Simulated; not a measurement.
## Te2W: pressure against volume

Reference cell: a COD entry whose atoms were relaxed with PBE, the cell held.

Space group Pmn2_1 (No. 31); a = 3.4960, b = 6.2820, c = 14.0700 Å.

| site | Wyckoff | site symmetry | x | y | z |
| --- | --- | --- | --- | --- | --- |
| Te1 | 2a | m.. | 0.5000 | 0.7033 | 0.9038 |
| Te3 | 2a | m.. | 0.0000 | 0.6463 | 0.6565 |
| Te5 | 2a | m.. | 0.5000 | 0.1506 | 0.6109 |
| Te7 | 2a | m.. | 0.0000 | 0.1969 | 0.8583 |
| W9 | 2a | m.. | 0.0000 | 0.4539 | 0.0152 |
| W11 | 2a | m.. | 0.5000 | 0.0987 | 0.9996 |

One atom of each set is listed.

All values are calculated (DFT, PBE, plane waves and PAW, scalar-relativistic, 420 eV cutoff, Γ-centred 12×7×3 k-points, Fermi–Dirac smearing 0.05 eV), not measured.

The cell is scaled uniformly, and the ions relax again at each size.

| V/V₀ | pressure (GPa) |
| --- | --- |
| 0.94 | ? |
| 0.96 | 4.5 |
| 0.98 | 3.1 |
| 1.00 | 1.9 |
| 1.02 | 0.9 |
| 1.04 | 0.0 |
| 1.06 | -0.9 |

Problem. Estimate the row at V/V₀ = 0.94, the equilibrium volume and the bulk modulus.

Solution. pressure (GPa): 6.1. Worked: a parabola in ln(V/V₀) through the other 6 rows gives 6.0 GPa there. It crosses zero pressure at V/V₀ = 1.039, the equilibrium volume of this functional, where the bulk modulus is B = −dP/d ln V = 46 GPa. The shape of the cell is held, so in this non-cubic crystal both values are those of uniform scaling, and B is an upper bound to the hydrostatic one. No dispersion correction is included, which matters between the layers of this solid.

Cost: 7 timed runs behind this (inputs of 12 atoms) needed 88 s to 2.9 min of wall time each (median 2.1 min), on 4 threads of Intel Xeon Platinum 8375C (Ice Lake). Launch command: `dft run input.yaml --threads 4 --pin off --max-ram 8192MiB --backend cpu --events-out ev --progress --plain --runs-dir out`. The hosts were shared, and the program was a development build.
